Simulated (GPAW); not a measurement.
The system is Sn2Pt.

```xyz
3
Lattice="0.0000 3.2125 3.2125 3.2125 0.0000 3.2125 3.2125 3.2125 0.0000" Properties=species:S:1:pos:R:3 pbc="T T T"
Pt    0.0000    0.0000    0.0000
Sn    4.8187    4.8187    4.8187
Sn    1.6062    1.6062    1.6062
```

Base run:

```yaml
Program: GPAW 26.7.0
Functional: revPBE
Potentials_or_basis: the program's PAW data sets (release 1.2.1) made for this functional
Cutoff: 600 eV
Basis: pw
k_mesh: 7 × 7 × 7
Occupations: fermi-dirac, width 0.05 eV
Spin: no spin polarisation
```

Its results: band gap on the k mesh none (metal or under the smearing width); pressure 7.8 GPa.

Q: The run is repeated on the same cell with these changes: functional from revPBE to LDA. What comes out?

A: Band gap on the k mesh none (metal or under the smearing width); pressure -1.4 GPa.

LDA binds more tightly than revPBE, so the same cell stands under less pressure.

Wall time of the runs with 3 atoms in the input: LDA single point, 20 s; revPBE single point, 20 s. They ran on one thread of AMD EPYC 9R45 (Zen 5). This isn't a like-for-like benchmark. The hosts were shared with other jobs, which can slow a run.
